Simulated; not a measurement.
## PrSn3: equation of state with PBEsol

The system is PrSn3.

```
Pr Sn
1.0
     4.71600    0.00000    0.00000
     0.00000    4.71600    0.00000
     0.00000    0.00000    4.71600
Pr Sn
1 3
Cartesian
  0.0000 0.0000 0.0000
  2.3580 2.3580 0.0000
  2.3580 0.0000 2.3580
  0.0000 2.3580 2.3580
```

```json
{"Program": "unnamed code", "Task": "equation of state", "Functional": "PBEsol", "Potentials or basis": "built-in PAW", "Cutoff": "420 eV", "Density cutoff": "1680 eV", "k mesh": "6 × 6 × 6", "Occupations": "fermi-dirac, width 0.05 eV", "Spin": "collinear spin, ferromagnetic start", "Starting moments": "[2.0, 0.0, 0.0, 0.0] μB"}
```

- Equilibrium volume: 25.20 Å³/atom
- Bulk modulus: 65 GPa
- Pressure derivative of the bulk modulus: 5.6 (rough: it moves with the points fitted)

Energy against volume, from the lowest point:
```tsv
volume (Å³/atom)	energy (meV/atom)
24.648	2.64
25.173	0.00
25.697	2.07
26.222	7.92
26.746	17.12
27.271	29.30
27.795	44.12
```

All runs of the series together: 3.7 min on 2 threads of Arm Neoverse V1 (shared host).

Caveat: without U or exact exchange the f levels are misplaced, which can close gaps and shift moments and volumes. The state reached can hang on the start; a lower one may exist.
